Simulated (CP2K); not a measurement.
# B2W (P1) in CP2K: convergence with k mesh

Aim: find how far k mesh must go before the results for B2W settle, at PBEsol. This setting moves, with any that are tied to it; all else stays.

All numbers are computed with CP2K 2026.2; they aren't measurements. Logs are shortened: lines on timing, memory, paths and dates and some standing lists are left out, and cuts for length are marked.

### 1 The cell of the first run

The typed cell holds 3 atoms: a = 3.020 Å, b = 3.020 Å, c = 3.050 Å, α = 90.00°, β = 90.00°, γ = 120.00°.

The cell isn't the ideal one: atoms moved at random, drawn with an rms of 0.1 Å.

### 2 With k mesh 3 × 3 × 3

The input, b2w_converge.inp:

```
&GLOBAL
  PROJECT b2w_converge
  RUN_TYPE ENERGY_FORCE
  PRINT_LEVEL LOW
&END GLOBAL
&FORCE_EVAL
  METHOD QS
  STRESS_TENSOR ANALYTICAL
  &DFT
    BASIS_SET_FILE_NAME BASIS_MOLOPT_UZH
    POTENTIAL_FILE_NAME POTENTIAL_UZH
    &MGRID
      CUTOFF 450
      REL_CUTOFF 60
      NGRIDS 4
    &END MGRID
    &QS
      METHOD GPW
      EPS_DEFAULT 1.0E-10
    &END QS
    &KPOINTS
      SCHEME MONKHORST-PACK 3 3 3
      GAMMA_CENTERED T
      SYMMETRY T
      SYMMETRY_BACKEND SPGLIB
    &END KPOINTS
    &SCF
      SCF_GUESS ATOMIC
      EPS_SCF 1.0E-6
      MAX_SCF 100
      ADDED_MOS 15
      CHOLESKY OFF
      EPS_EIGVAL 1.0E-7
      &DIAGONALIZATION ON
        ALGORITHM STANDARD
      &END DIAGONALIZATION
      &MIXING ON
        METHOD BROYDEN_MIXING
        ALPHA 0.4
        BETA 1.5
        NBUFFER 8
      &END MIXING
      &SMEAR ON
        METHOD FERMI_DIRAC
        ELECTRONIC_TEMPERATURE 300.56
      &END SMEAR
    &END SCF
    &XC
      &XC_FUNCTIONAL
        &GGA_X_PBE_SOL
        &END GGA_X_PBE_SOL
        &GGA_C_PBE_SOL
        &END GGA_C_PBE_SOL
      &END XC_FUNCTIONAL
    &END XC
    &PRINT
      &KPOINTS ON
      &END KPOINTS
      &MULLIKEN ON
      &END MULLIKEN
      &MO ON
        ENERGIES T
        OCCUPATION_NUMBERS T
        &EACH
          QS_SCF 0
        &END EACH
        ADD_LAST NUMERIC
      &END MO
    &END PRINT
  &END DFT
  &SUBSYS
    &CELL
      A 3.0200000000 0.0000000000 0.0000000000
      B -1.5100000000 2.6153967194 0.0000000000
      C 0.0000000000 0.0000000000 3.0500000000
      PERIODIC XYZ
    &END CELL
    &COORD
      SCALED
      W   -0.0464120000 -0.0000280000 -0.0165580000
      B   0.6501740000 0.3274230000 0.4921630000
      B   0.3762160000 0.6780370000 0.5151550000
    &END COORD
    &KIND W
      BASIS_SET DZVP-MOLOPT-PBE-GTH-q14
      POTENTIAL GTH-PBE-q14
    &END KIND
    &KIND B
      BASIS_SET DZVP-MOLOPT-PBE-GTH-q3
      POTENTIAL GTH-PBE-q3
    &END KIND
    &PRINT
      &ATOMIC_COORDINATES ON
      &END ATOMIC_COORDINATES
      &CELL ON
      &END CELL
    &END PRINT
  &END SUBSYS
  &PRINT
    &FORCES ON
    &END FORCES
    &STRESS_TENSOR ON
    &END STRESS_TENSOR
  &END PRINT
&END FORCE_EVAL
```

Potentials or basis: POTENTIAL_UZH W GTH-PBE-q14, B GTH-PBE-q3; DZVP-MOLOPT-PBE-GTH basis.

Started as:

```bash
OMP_NUM_THREADS=1 cp2k.psmp -i b2w_converge.inp -o b2w_converge.out
```

Run time: 2 min. Hardware: 1 thread of Arm Neoverse N1, shared host; peak memory 0.28 GiB.

What came out:

| Quantity | Value |
| --- | --- |
| Free energy | -2005.5251 eV |
| Pressure | 44.8 GPa |
| Largest force | 2.434 eV/Å |
| Band gap on the k mesh | none (metal or under the smearing width) |
| Mulliken charges | W -0.66; B +0.30, +0.36 e |

### 3 With k mesh 4 × 4 × 3

Changes to b2w_converge.inp since step 2:

```diff
@@ -21,3 +21,3 @@
     &KPOINTS
-      SCHEME MONKHORST-PACK 3 3 3
+      SCHEME MONKHORST-PACK 4 4 3
       GAMMA_CENTERED T
```

Potentials or basis: POTENTIAL_UZH W GTH-PBE-q14, B GTH-PBE-q3; DZVP-MOLOPT-PBE-GTH basis.

Started as:

```bash
OMP_NUM_THREADS=1 cp2k.psmp -i b2w_converge.inp -o b2w_converge.out
```

Wall time 2 min (1 thread of Arm Neoverse N1, shared host); peak memory 0.29 GiB.

What came out:

```
Free energy            : -2006.1558 eV
Pressure               : 38.5 GPa
Largest force          : 3.269 eV/Å
Band gap on the k mesh : none (metal or under the smearing width)
Mulliken charges       : W -0.65; B +0.30, +0.35 e
```

### 4 With k mesh 5 × 5 × 4

Changes to b2w_converge.inp since step 3:

```diff
@@ -21,3 +21,3 @@
     &KPOINTS
-      SCHEME MONKHORST-PACK 4 4 3
+      SCHEME MONKHORST-PACK 5 5 4
       GAMMA_CENTERED T
```

Started as:

```bash
OMP_NUM_THREADS=1 cp2k.psmp -i b2w_converge.inp -o b2w_converge.out
```

It took 2.1 min on 1 thread of Arm Neoverse N1, shared host; peak memory 0.29 GiB.

Results:

```
Free energy            : -2006.3313 eV
Pressure               : 36.6 GPa
Largest force          : 3.535 eV/Å
Band gap on the k mesh : none (metal or under the smearing width)
Mulliken charges       : W -0.64; B +0.30, +0.34 e
```

### 5 With k mesh 6 × 6 × 5

Changes to b2w_converge.inp since step 4:

```diff
@@ -21,3 +21,3 @@
     &KPOINTS
-      SCHEME MONKHORST-PACK 5 5 4
+      SCHEME MONKHORST-PACK 6 6 5
       GAMMA_CENTERED T
```

Started as:

```bash
OMP_NUM_THREADS=1 cp2k.psmp -i b2w_converge.inp -o b2w_converge.out
```

Wall time 2.4 min (1 thread of Arm Neoverse N1, shared host); peak memory 0.3 GiB.

Results:

* Free energy: -2006.2418 eV
* Pressure: 37.0 GPa
* Largest force: 3.647 eV/Å
* Band gap on the k mesh: none (metal or under the smearing width)
* Mulliken charges: W -0.64; B +0.30, +0.34 e

### 6 With k mesh 7 × 7 × 6

Changes to b2w_converge.inp since step 5:

```diff
@@ -21,3 +21,3 @@
     &KPOINTS
-      SCHEME MONKHORST-PACK 6 6 5
+      SCHEME MONKHORST-PACK 7 7 6
       GAMMA_CENTERED T
```

Potentials or basis: POTENTIAL_UZH W GTH-PBE-q14, B GTH-PBE-q3; DZVP-MOLOPT-PBE-GTH basis.

Started as:

```bash
OMP_NUM_THREADS=1 cp2k.psmp -i b2w_converge.inp -o b2w_converge.out
```

Wall time 2.7 min (1 thread of Arm Neoverse N1, shared host); peak memory 0.3 GiB.

What came out:

| Item | Value |
| --- | --- |
| Free energy | -2006.2770 eV |
| Pressure | 37.0 GPa |
| Largest force | 3.433 eV/Å |
| Band gap on the k mesh | none (metal or under the smearing width) |
| Mulliken charges | W -0.64; B +0.30, +0.34 e |

### 7 With k mesh 9 × 9 × 7

Changes to b2w_converge.inp since step 6:

```diff
@@ -21,3 +21,3 @@
     &KPOINTS
-      SCHEME MONKHORST-PACK 7 7 6
+      SCHEME MONKHORST-PACK 9 9 7
       GAMMA_CENTERED T
```

Started as:

```bash
OMP_NUM_THREADS=1 cp2k.psmp -i b2w_converge.inp -o b2w_converge.out
```

It took 3.6 min on 1 thread of Arm Neoverse N1, shared host; peak memory 0.33 GiB.

Results (log left out):

```
Free energy            : -2006.2586 eV
Pressure               : 37.3 GPa
Largest force          : 3.454 eV/Å
Band gap on the k mesh : none (metal or under the smearing width)
Mulliken charges       : W -0.64; B +0.30, +0.34 e
```

### 8 With k mesh 10 × 10 × 9

Changes to b2w_converge.inp since step 7:

```diff
@@ -21,3 +21,3 @@
     &KPOINTS
-      SCHEME MONKHORST-PACK 9 9 7
+      SCHEME MONKHORST-PACK 10 10 9
       GAMMA_CENTERED T
```

Started as:

```bash
OMP_NUM_THREADS=1 cp2k.psmp -i b2w_converge.inp -o b2w_converge.out
```

It took 4.6 min on 1 thread of Arm Neoverse N1, shared host; peak memory 0.36 GiB.

Results (log left out):

* Free energy: -2006.2530 eV
* Pressure: 37.3 GPa
* Largest force: 3.455 eV/Å
* Band gap on the k mesh: none (metal or under the smearing width)
* Mulliken charges: W -0.64; B +0.30, +0.34 e

### 9 With k mesh 13 × 13 × 11

Changes to b2w_converge.inp since step 8:

```diff
@@ -21,3 +21,3 @@
     &KPOINTS
-      SCHEME MONKHORST-PACK 10 10 9
+      SCHEME MONKHORST-PACK 13 13 11
       GAMMA_CENTERED T
```

Potentials or basis: POTENTIAL_UZH W GTH-PBE-q14, B GTH-PBE-q3; DZVP-MOLOPT-PBE-GTH basis.

Started as:

```bash
OMP_NUM_THREADS=1 cp2k.psmp -i b2w_converge.inp -o b2w_converge.out
```

b2w_converge.out:

```text

 CP2K| version string:                                       CP2K version 2026.2
 CP2K| Input file name                                          b2w_converge.inp

 GLOBAL| Force Environment number                                              1
 GLOBAL| Basis set file name                                    BASIS_MOLOPT_UZH
 GLOBAL| Potential file name                                       POTENTIAL_UZH
 GLOBAL| MM Potential file name                                     MM_POTENTIAL
 GLOBAL| Coordinate file name                                      __STD_INPUT__
 GLOBAL| Method name                                                        CP2K
 GLOBAL| Project name                                               b2w_converge
 GLOBAL| Run type                                                   ENERGY_FORCE
 GLOBAL| FFT library                                                       FFTW3
 GLOBAL| Diagonalization library                                       ScaLAPACK
 GLOBAL| Cholesky decomposition library                                ScaLAPACK
 GLOBAL| DGEMM library                                                      BLAS
 GLOBAL| Direct generalized diagonalization requested                          F
 GLOBAL| Matrix multiplication library                                 ScaLAPACK
 GLOBAL| Global print level                                                  LOW
 GLOBAL| Total number of message passing processes                             1
 GLOBAL| Number of threads for this process                                    1
 GLOBAL| CPU model name                                                  UNKNOWN

 CELL| Volume [angstrom^3]:                                            24.090419
 CELL| Vector a [angstrom]:       3.020     0.000     0.000   |a| =     3.020000
 CELL| Vector b [angstrom]:      -1.510     2.615     0.000   |b| =     3.020000
 CELL| Vector c [angstrom]:       0.000     0.000     3.050   |c| =     3.050000
 CELL| Angle (b,c), alpha [degree]:                                    90.000000
 CELL| Angle (a,c), beta  [degree]:                                    90.000000
 CELL| Angle (a,b), gamma [degree]:                                   120.000000
 CELL| Numerically orthorhombic:                                              NO
 CELL| Periodicity                                                           XYZ

 CELL_REF| Volume [angstrom^3]:                                        24.090419
 CELL_REF| Vector a [angstrom     3.020     0.000     0.000   |a| =     3.020000
 CELL_REF| Vector b [angstrom    -1.510     2.615     0.000   |b| =     3.020000
 CELL_REF| Vector c [angstrom     0.000     0.000     3.050   |c| =     3.050000
 CELL_REF| Angle (b,c), alpha [degree]:                                90.000000
 CELL_REF| Angle (a,c), beta  [degree]:                                90.000000
 CELL_REF| Angle (a,b), gamma [degree]:                               120.000000
 CELL_REF| Numerically orthorhombic:                                          NO
 CELL_REF| Periodicity                                                       XYZ

 GENERATE|  Preliminary Number of Bonds generated:                             0
 GENERATE|  Achieved consistency in connectivity generation.

 *******************************************************************************
 *******************************************************************************
 **            Copyright (C) by CP2K developers group (2000-2026)             **
 *******************************************************************************
[... 119 lines left out ...]
     5 Broy./Diag. 0.40E+00   31.6     0.00931174       -73.7468556611 -8.88E-02
     6 Broy./Diag. 0.40E+00   30.6     0.00108104       -73.7270704570  1.98E-02
     7 Broy./Diag. 0.40E+00   30.2     0.00050480       -73.7300299279 -2.96E-03
     8 Broy./Diag. 0.40E+00   29.9     0.00011332       -73.7283163369  1.71E-03
     9 Broy./Diag. 0.40E+00   30.1     0.00003341       -73.7285205291 -2.04E-04
    10 Broy./Diag. 0.40E+00   30.3     0.00001703       -73.7285342584 -1.37E-05
    11 Broy./Diag. 0.40E+00   29.9     0.00000133       -73.7285404996 -6.24E-06
    12 Broy./Diag. 0.40E+00   29.8     0.00000104       -73.7285410985 -5.99E-07
    13 Broy./Diag. 0.40E+00   30.2     0.00000009       -73.7285415078 -4.09E-07

  *** SCF run converged in    13 steps ***

  Electronic density on regular grids:        -19.9999999999        0.0000000001
  Core density on regular grids:               19.9999999974       -0.0000000026
  Total charge density on r-space grids:       -0.0000000025
  Total charge density g-space grids:          -0.0000000025

  Overlap energy of the core charge distribution:               0.00000078667666
  Self energy of the core charge distribution:               -114.43663001220929
  Core Hamiltonian energy:                                     26.88207653479063
  Hartree energy:                                              23.88709545603100
  Exchange-correlation energy:                                -10.06100475905292
  Electronic entropic energy:                                  -0.00007951407487
  Fermi energy:                                                 0.63704262004900

  Total energy:                                               -73.72854150783016
  Total energy (extrapolated to T->0):                        -73.72850175079273

 MO| EIGENVALUES AND OCCUPATION NUMBERS FOR K POINT 1
 MO|
 MO|  Index      Eigenvalue [a.u.]        Eigenvalue [eV]             Occupation
 MO|      1              -2.106071             -57.309101               2.000000
 MO|      2              -0.823931             -22.420309               2.000000
 MO|      3              -0.820348             -22.322808               2.000000
 MO|      4              -0.807200             -21.965043               2.000000
 MO|      5               0.169042               4.599859               2.000000
 MO|      6               0.267059               7.267041               2.000000
[... 423 lines left out ...]
 MO|     24               1.662670              45.243541               0.000000
 MO|     25               1.702625              46.330794               0.000000
 MO| Sum:                                                              19.982371
 MO| E(Fermi):            0.637043 a.u.         17.334811 eV

 [... the levels of further k-points ...]

 !-----------------------------------------------------------------------------!
                     Mulliken Population Analysis

 #  Atom  Element  Kind  Atomic population                           Net charge
       1     W        1         14.642145                             -0.642145
       2     B        2          2.699789                              0.300211
       3     B        2          2.658067                              0.341933
 # Total charge                             20.000000                 -0.000000

 !-----------------------------------------------------------------------------!

 ENERGY| Total FORCE_EVAL ( QS ) energy [hartree]            -73.728541025219641

 FORCES| Atomic forces [hartree/bohr]
 FORCES|   Atom     x               y               z               |f|
 FORCES|      1  3.83156498E-02  9.31471704E-03  2.93588975E-02   4.91609381E-02
 FORCES|      2  2.34894318E-02  4.68028840E-03 -3.92396505E-03   2.42704760E-02
 FORCES|      3 -6.18055236E-02 -1.40002042E-02 -2.54052142E-02   6.82741048E-02
 FORCES| Sum    -4.42082661E-07 -5.19877954E-06  2.97181798E-05
 FORCES| Total atomic force                                       3.01727187E-05

 STRESS| Analytical stress tensor [bar]
 STRESS|                        x                   y                   z
 STRESS|      x        3.60478244543E+05   1.80231635525E+04   6.94969045456E+04
 STRESS|      y        1.80231635525E+04   2.66011113397E+05   2.48067596881E+04
 STRESS|      z        6.94969045456E+04   2.48067596881E+04   4.88466002102E+05
 STRESS| 1/3 Trace                                             3.71651786681E+05
 STRESS| Determinant                                           4.52364583717E+16

 STRESS| Eigenvectors and eigenvalues of the analytical stress tensor [bar]
 STRESS|                        1                   2                   3
 STRESS| Eigenvalues   2.61891521304E+05   3.30616732821E+05   5.22447105917E+05
 STRESS|      x          -0.133265697162      0.905655236681      0.402528068874
 STRESS|      y           0.988787092788      0.093883647557      0.116129005232
 STRESS|      z          -0.067382038369     -0.413490571831      0.908011678291
```

It took 7.5 min on 1 thread of Arm Neoverse N1, shared host; peak memory 0.45 GiB.

What came out:

```yaml
Free_energy: -2006.2556 eV
Pressure: 37.2 GPa
Largest_force: 3.511 eV/Å
Band_gap_on_the_k_mesh: none (metal or under the smearing width)
Mulliken_charges: W -0.64; B +0.30, +0.34 e
```

### 10 Summary

| k mesh | energy less the tightest run, at zero smearing (meV/atom) | pressure (GPa) | largest force (eV/Å) | SCF cycles | CPU time (s) | peak memory (GiB) |
| --- | --- | --- | --- | --- | --- | --- |
| 3 × 3 × 3 | 244.51 | 44.76 | 2.434 | 14 | 120 | 0.28 |
| 4 × 4 × 3 | 33.62 | 38.53 | 3.269 | 13 | 120 | 0.29 |
| 5 × 5 × 4 | -25.07 | 36.56 | 3.535 | 13 | 130 | 0.29 |
| 6 × 6 × 5 | 4.47 | 36.99 | 3.647 | 13 | 140 | 0.3 |
| 7 × 7 × 6 | -7.09 | 37.02 | 3.433 | 13 | 160 | 0.3 |
| 9 × 9 × 7 | -0.87 | 37.26 | 3.454 | 13 | 220 | 0.33 |
| 10 × 10 × 9 | 0.94 | 37.27 | 3.455 | 13 | 280 | 0.36 |
| 13 × 13 × 11 | 0.00 | 37.17 | 3.511 | 13 | 450 | 0.45 |

Against the tightest run, the energy stays within 1 meV/atom from 9 × 9 × 7 on. Not settled before the last step: the pressure (to 0.1 GPa), the largest force (to 0.005 eV/Å). Meshes of other sizes hit other points, so gaps and Fermi surfaces needn't settle smoothly. The tightest run that finished is the yardstick and may itself not be fully converged.

Caveats: the potentials were made for another functional, which shifts forces and pressure; the basis of atomic orbitals isn't converged, which shifts pressures, moduli and gaps.
